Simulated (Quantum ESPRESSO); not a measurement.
# SrFeO3: band structure with LDA

Crystal: SrFeO3.

```
Sr Fe O
1.0
     3.82881    0.00000    0.00000
     0.00000    3.82881    0.00000
     0.00000    0.00000    3.82881
Sr Fe O
1 1 3
Direct
  0.00000 0.00000 0.00000
  0.50000 0.50000 0.50000
  0.50000 0.50000 0.00000
  0.50000 0.00000 0.50000
  0.00000 0.50000 0.50000
```

The cell is a database's computed one.

```
Program                     : Quantum ESPRESSO 7.5
Task                        : band structure
Functional                  : LDA
Potentials or basis         : GBRV 1.5 LDA
Cutoff                      : 762 eV
Density cutoff              : 6095 eV
k mesh                      : 7 × 7 × 7
Occupations                 : fermi-dirac, width 0.05 eV
Spin                        : collinear spin, ferromagnetic start
Starting moments            : [0.0, 3.0, 0.0, 0.0, 0.0] μB
Form of the LDA correlation : PZ81
Mixing beta                 : 0.3
Most SCF iterations         : 120
SCF threshold               : 1e-09 Ry
```

```json
{
 "Pressure": "-12.2 GPa",
 "Band gap on the k mesh": "none (metal or under the smearing width)",
 "Net moment": "3.26 μB per cell",
 "Absolute moment": "3.33 μB per cell",
 "Site moments": "Sr +0.01; Fe +2.50; O +0.15 μB",
 "Valence electrons inside the program's atomic spheres": "Sr 7.52; Fe 12.86; O 5.23"
}
```

Levels at the corners of the path, in eV from the Fermi level:
Spin up:
```tsv
point	band 21	band 22	band 23	band 24	band 25	band 26	band 27	band 28
Γ	-1.98	-1.98	-1.24	-1.24	-1.24	4.96	4.96	6.00
X	-1.76	-1.76	-0.76	-0.76	0.65	6.95	7.19	7.91
M	-1.03	-1.03	-0.86	-0.82	2.80	7.77	7.96	9.40
Γ	-1.98	-1.98	-1.24	-1.24	-1.24	4.96	4.96	6.00
R	-0.77	-0.77	-0.77	2.81	2.81	6.67	6.67	6.67
X	-1.76	-1.76	-0.76	-0.76	0.65	6.95	7.19	7.91
M	-1.03	-1.03	-0.86	-0.82	2.80	7.77	7.96	9.40
R	-0.77	-0.77	-0.77	2.81	2.81	6.67	6.67	6.67
```
Spin down:
```
point  band 16  band 17  band 18  band 19  band 20  band 21  band 22  band 23  band 24  band 25
    Γ    -1.64    -1.64    -0.96    -0.96    -0.96    -0.74    -0.74    -0.74     0.59     0.59
    X    -3.14    -3.05    -2.54    -1.49    -1.49    -0.68     0.60     1.05     1.05     2.63
    M    -3.65    -3.51    -2.04    -2.04    -0.49     0.96     0.96     1.08     1.46     4.53
    Γ    -1.64    -1.64    -0.96    -0.96    -0.96    -0.74    -0.74    -0.74     0.59     0.59
    R    -4.38    -4.38    -0.40    -0.40    -0.40     1.33     1.33     1.33     4.54     4.54
    X    -3.14    -3.05    -2.54    -1.49    -1.49    -0.68     0.60     1.05     1.05     2.63
    M    -3.65    -3.51    -2.04    -2.04    -0.49     0.96     0.96     1.08     1.46     4.53
    R    -4.38    -4.38    -0.40    -0.40    -0.40     1.33     1.33     1.33     4.54     4.54
```

Wall time 77 s on 2 MPI ranks on Intel(R) Xeon(R) 6975P-C (Granite Rapids), with other jobs on the host, peak memory 0.42 GiB a rank.

Caveat: a cell with one magnetic atom can't hold antiferromagnetic order, which such compounds often take; semilocal functionals often make such compounds metallic where correlation or magnetic order opens a gap, which also shifts bond lengths. With open d or f shells a metallic result of LDA can be an artefact of self-interaction; +U or a hybrid may open a gap.
